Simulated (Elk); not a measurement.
# Bi (C2/m) in Elk: reference runs

Aim: a first look at Bi with PBE, on the cell as given and on a disturbed one.

Program: Elk 11.2.3 (patched build). These are calculated values, not measurements. Logs are shortened: lines on timing, memory, paths and dates and some standing lists are left out, and cuts for length are marked.

## Step 1: Starting point

It takes space group C2/m (No. 12, monoclinic). The conventional cell has a = 6.977 Å, b = 6.265 Å, c = 3.359 Å, α = 90.00°, β = 112.04°, γ = 90.00°. Bi (site symmetry m) has 6 Bi at 3.21 to 3.45 Å as nearest neighbours.

This isn't the form of Bi at room conditions, which is rhombohedral.

## Step 2: Single point, PBE

elk.in

```
tasks
  0
  33
  43
  53

xctype
  20

rgkmax
  10.0

gmaxvr
  20.0

lmaxapw
  10

lmaxo
  10

nrmtscf
  1.5

nxlo
  2

lorbcnd
  .true.

nempty
  8

epspot
  1e-06

epsengy
  1e-05

maxscl
  120

stype
  3

swidth
  0.001837466

tforce
  .true.

plot3d
  0 0 0
  1 0 0
  0 1 0
  0 0 1
  24 24 17

tshift
  .false.

sppath
  './'

avec
  6.59249477892 -5.91971448403 0.00000000000
  6.59249477892 5.91971448403 0.00000000000
  -2.38149900267 0.00000000000 5.88375677533

atoms
  1
  'Bi.in'
  2
  0.7530610000 0.7530610000 0.8573820000   0.000 0.000 0.000
  0.2469390000 0.2469390000 0.1426180000   0.000 0.000 0.000

ngridk
  6 6 9
```

Bi.in

```
 'Bi'                                       : spsymb
 'bismuth'                                  : spname
  -83.0000                                  : spzn
   380947.9285                              : spmass
  0.219529E-06    2.8000    49.7254    700    : rminsp, rmt, rmaxsp, nrmt
  24                                        : nstsp
   1   0   1   2.00000  T                   : nsp, lsp, ksp, occsp, spcore
   2   0   1   2.00000  T
   2   1   1   2.00000  T
   2   1   2   4.00000  T
   3   0   1   2.00000  T
   3   1   1   2.00000  T
   3   1   2   4.00000  T
   3   2   2   4.00000  T
   3   2   3   6.00000  T
   4   0   1   2.00000  T
   4   1   1   2.00000  T
   4   1   2   4.00000  T
   4   2   2   4.00000  T
   4   2   3   6.00000  T
   4   3   3   6.00000  T
   4   3   4   8.00000  T
   5   0   1   2.00000  T
   5   1   1   2.00000  T
   5   1   2   4.00000  T
   5   2   2   4.00000  F
   5   2   3   6.00000  F
   6   0   1   2.00000  F
   6   1   1   1.00000  F
   6   1   2   2.00000  F
   1                                        : apword
    0.1500   0  F                           : apwe0, apwdm, apwve
   0                                        : nlx
   5                                        : nlorb
   0   2                                    : lorbl, lorbord
    0.1500   0  F                           : lorbe0, lorbdm, lorbve
    0.1500   1  F
   1   2                                    : lorbl, lorbord
    0.1500   0  F                           : lorbe0, lorbdm, lorbve
    0.1500   1  F
   2   2                                    : lorbl, lorbord
    0.1500   0  F                           : lorbe0, lorbdm, lorbve
    0.1500   1  F
   2   2                                    : lorbl, lorbord
    0.1500   0  F                           : lorbe0, lorbdm, lorbve
   -0.9498   0  T
   0   2                                    : lorbl, lorbord
    0.1500   0  F                           : lorbe0, lorbdm, lorbve
   -0.5393   0  T
```

Potentials or basis: APW+lo converged.

Launch:

```console
OMP_NUM_THREADS=2 elk
```

INFO.OUT:

```text
┌─────────────────────────┐
│ Elk code version 11.2.3 │
└─────────────────────────┘

All units are atomic (Hartree, Bohr, etc.)

┌─────────────────────────────────────────────────┐
│ Ground-state run starting from atomic densities │
└─────────────────────────────────────────────────┘

Lattice vectors :
   6.592494779      -5.919714484       0.000000000
   6.592494779       5.919714484       0.000000000
  -2.381499003       0.000000000       5.883756775

Reciprocal lattice vectors :
  0.4765407875     -0.5307000299      0.1928838077
  0.4765407875      0.5307000299      0.1928838077
  -0.000000000       0.000000000       1.067886649

Unit cell volume      :    459.2352986
Brillouin zone volume :   0.5401375160

Muffin-tin inner radius fraction :   0.1000000000E-01

Nuclei treated as point charges

Species : 1 (Bi)
 parameters loaded from : Bi.in
 name : bismuth
 nuclear charge    :   -83.00000000
 electronic charge :    83.00000000
 atomic mass :    380947.9285
 muffin-tin radius :    2.800000000
 number of radial points in muffin-tin :   1049
 inner part over the whole radius :   0.9974849821E-02
 number on inner part of muffin-tin    :    761
 approximate nuclear radius :   0.1052171418E-03
 number of mesh points to nuclear radius :    412
 atomic positions (lattice), magnetic fields (Cartesian) :
  1 :  -0.24693900 -0.24693900 -0.14261800    0.00000000  0.00000000  0.00000000
  2 :   0.24693900  0.24693900  0.14261800    0.00000000  0.00000000  0.00000000

Total number of atoms per unit cell :    2
Total muffin-tin volume :    183.9046452
 ratio of muffin-tin to unit cell volume :   0.4004584267

Spin treatment :
 spin-unpolarised

Number of Bravais lattice symmetries :    4
Number of crystal symmetries         :    4
Crystal has inversion symmetry
Real symmetric eigensolver will be used

k-point grid :      6     6     9
k-point offset :    0.000000000       0.000000000       0.000000000
k-point set is reduced with full crystal symmetry group
Total number of k-points :       97

Muffin-tin radius times maximum |G+k| :    10.00000000
 using average radius
Maximum |G+k| for APW functions       :    3.571428571
Maximum (1/2)|G+k|²                   :    6.377551020
Maximum |G| for potential and density :    20.00000000
Constant for pseudocharge density :   14
 order of it for each species :   21
 order of it for pair densities of each species (exact exchange by exxq0 0: 25) :   19
Radial integration step length :    1

G-vector grid sizes :     60    60    42
Number of G-vectors :    61999

Maximum angular momentum used for
 APW functions            :   10
 outer part of muffin-tin :   10
 inner part of muffin-tin :    2

Total nuclear charge    :   -166.0000000
Total core charge       :    136.0000000
Total valence charge    :    30.00000000
Total excess charge     :    0.000000000
Total electronic charge :    166.0000000

Effective Wigner radius, rₛ :   0.8708556790

Number of empty states         :     16
Total number of valence states :     32
Total number of core states    :    136

Conduction state local-orbitals added automatically
Third-order local-orbitals added for an l without core states : F
Total number of local-orbitals :    304

Exchange-correlation functional :     20     0     0
 Perdew-Burke-Ernzerhof, Phys. Rev. Lett. 77, 3865 (1996)
 gradient requirement :    1
 generalised gradient approximation (GGA)

Smearing type :    3
[... 16 lines left out ...]

Energies :
 Fermi                       :     0.89994161127579E-01
 sum of occupied eigenvalues :     -26771.350280464
 electron kinetic            :      50492.104340987
 core electron kinetic       :      50197.691442300
 Coulomb                     :     -92858.554556461
 Coulomb potential           :     -76203.710364438
 nuclear-nuclear             :     -3214.2151932045
 electron-nuclear            :     -103133.62473161
 Madelung                    :     -54756.699374242
 xc potential                :     -1059.7442570128
 exchange                    :     -787.13308373755
 correlation                 :     -10.238944648572
 electron entropic           :    -0.29898878787708E-03
 total energy                :     -43163.822542849

Density of states at Fermi energy :    25.99738792
 (states/Hartree/unit cell)

Estimated indirect band gap :   0.1559476157E-02
 from k-point 54 to k-point 5
Estimated direct band gap   :   0.1094088724E-01
 at k-point 44

Charges :
 core                        :    136.0000000
 valence                     :    30.00000000
 interstitial                :    3.804125226
 muffin-tins (core leakage)
  species : 1 (Bi)
   atom 1                    :    81.09793739     (  0.6893809603E-03)
   atom 2                    :    81.09793739     (  0.6893809603E-03)
 total in muffin-tins        :    162.1958748
 total calculated charge     :    165.9986210
 total charge                :    166.0000000
 error                       :   0.1379002128E-02

┌─────────────────┐
│ Loop number : 2 │
└─────────────────┘

Energies :
 Fermi                       :     0.91140643898398E-01
 sum of occupied eigenvalues :     -26771.202720587
 electron kinetic            :      50488.627518009
 core electron kinetic       :      50194.728897514
 Coulomb                     :     -92858.573005946
 Coulomb potential           :     -76203.648081049
 nuclear-nuclear             :     -3214.2151932045
 electron-nuclear            :     -103133.71256234
 Madelung                    :     -54756.748965421
 xc potential                :     -1056.1821575468
 exchange                    :     -787.13464067247
 correlation                 :     -10.238955396521
 electron entropic           :    -0.29896930746493E-03
 total energy                :     -43167.319382975

Density of states at Fermi energy :    25.99621855
 (states/Hartree/unit cell)

Estimated indirect band gap :   0.1573993345E-02
 from k-point 54 to k-point 5
Estimated direct band gap   :   0.1096050402E-01
 at k-point 44

Charges :
 core                        :    136.0000000
 valence                     :    30.00000000
 interstitial                :    3.803036584
 muffin-tins (core leakage)
  species : 1 (Bi)
   atom 1                    :    81.09848171     (  0.6890677576E-03)
   atom 2                    :    81.09848171     (  0.6890677576E-03)
 total in muffin-tins        :    162.1969634
 total calculated charge     :    165.9986216
 total charge                :    166.0000000
 error                       :   0.1378377279E-02

RMS change in Kohn-Sham potential (target) :   0.1285822228     (  0.1000000000E-05)
Absolute change in total energy (target)   :    3.496840126     (  0.1000000000E-04)

[... 13 loops left out; their totals and residuals stand in TOTENERGY.OUT and RMSDVS.OUT ...]

┌──────────────────┐
│ Loop number : 16 │
└──────────────────┘

Energies :
 Fermi                       :     0.23139185545369
 sum of occupied eigenvalues :     -26749.749630055
 electron kinetic            :      50492.668786262
 core electron kinetic       :      50196.173801473
 Coulomb                     :     -92858.345220641
 Coulomb potential           :     -76198.641287314
 nuclear-nuclear             :     -3214.2151932045
 electron-nuclear            :     -103136.88616357
 Madelung                    :     -54759.024576984
 xc potential                :     -1043.7771290041
 exchange                    :     -787.20284350599
 correlation                 :     -10.239150560875
 electron entropic           :    -0.30015717260550E-03
 total energy                :     -43163.118728603

Density of states at Fermi energy :    26.15540718
 (states/Hartree/unit cell)

Estimated indirect band gap :   0.1904432960E-02
 from k-point 54 to k-point 67
Estimated direct band gap   :   0.1230888918E-01
 at k-point 54

Charges :
 core                        :    136.0000000
 valence                     :    30.00000000
 interstitial                :    3.714081739
 muffin-tins (core leakage)
  species : 1 (Bi)
   atom 1                    :    81.14295913     (  0.6694084353E-03)
   atom 2                    :    81.14295913     (  0.6694084353E-03)
 total in muffin-tins        :    162.2859183
 total calculated charge     :    165.9986608
 total charge                :    166.0000000
 error                       :   0.1339245073E-02

RMS change in Kohn-Sham potential (target) :   0.8781306701E-08 (  0.1000000000E-05)
Absolute change in total energy (target)   :   0.8541086572E-05 (  0.1000000000E-04)

Convergence targets achieved

┌──────────────────┐
│ Loop number : 17 │
└──────────────────┘

Energies :
 Fermi                       :     0.23139185473814
 sum of occupied eigenvalues :     -26749.749630249
 electron kinetic            :      50492.668786015
 core electron kinetic       :      50196.173801088
 Coulomb                     :     -92858.345220469
 Coulomb potential           :     -76198.641287146
 nuclear-nuclear             :     -3214.2151932045
 electron-nuclear            :     -103136.88616336
 Madelung                    :     -54759.024576896
 xc potential                :     -1043.7771291176
 exchange                    :     -787.20284350273
 correlation                 :     -10.239150561167
 electron entropic           :    -0.30015717350293E-03
 total energy                :     -43163.118728675

Density of states at Fermi energy :    26.15540730
 (states/Hartree/unit cell)

Estimated indirect band gap :   0.1904433129E-02
 from k-point 54 to k-point 67
Estimated direct band gap   :   0.1230888950E-01
 at k-point 54

Charges :
 core                        :    136.0000000
 valence                     :    30.00000000
 interstitial                :    3.714081741
 muffin-tins (core leakage)
  species : 1 (Bi)
   atom 1                    :    81.14295913     (  0.6694084350E-03)
   atom 2                    :    81.14295913     (  0.6694084350E-03)
 total in muffin-tins        :    162.2859183
 total calculated charge     :    165.9986608
 total charge                :    166.0000000
 error                       :   0.1339245073E-02

┌──────────────────────────────┐
│ Self-consistent loop stopped │
└──────────────────────────────┘

Warning : core states of species 1 leak from the muffin-tin :   0.6694084350E-03

Wrote STATE.OUT

Warning : forces can be off the total's slope at a low rgkmax or by a GGA

Forces :
 species :    1 (Bi)
  atom :    1
   Hellmann-Feynman          :     0.04167503   -0.00000000   -0.02613003
   IBS                       :    -0.04101578    0.00000000    0.02631483
   total force               :     0.00065924   -0.00000000    0.00018480
   total magnitude           :     0.00068466
  atom :    2
   Hellmann-Feynman          :    -0.04167503    0.00000000    0.02613003
   IBS                       :     0.04101578   -0.00000000   -0.02631483
   total force               :    -0.00065924    0.00000000   -0.00018480
   total magnitude           :     0.00068466
```

It took 3.2 min on 2 threads of Arm Neoverse V2, shared host; peak memory 0.31 GiB.

Results:

```
Free energy                          : -1174528.2953 eV
Largest force                        : 0.035 eV/Å
Band gap on the k mesh               : none (metal or under the smearing width)
Density of states at the Fermi level : 0.96 states/eV per cell
```

Forces in eV/Å, atoms in the order of the input:
```
Bi   0.034  0.000  0.010
Bi  -0.034  0.000 -0.010
```

Levels at points of the mesh, in eV from the Fermi level:
```tsv
k point	band 12	band 13	band 14	band 15	band 16	band 17	band 18	band 19
(0.00, 0.00, 0.00)	-9.17	-3.07	-2.79	2.78	3.06	3.73	4.11	4.28
(0.50, 0.00, 0.00)	-11.45	-1.13	-0.96	-0.73	-0.67	3.41	4.55	7.65
(0.50, 0.50, 0.00)	-11.00	-4.92	-4.91	3.15	3.89	5.19	5.54	8.87
```

Caveat: spin-orbit coupling is left out, which moves the levels of the heavy elements; forces at this basis size can be off by some per cent; some core charge leaks from the spheres.

(Part 1 of 2 ends here.)
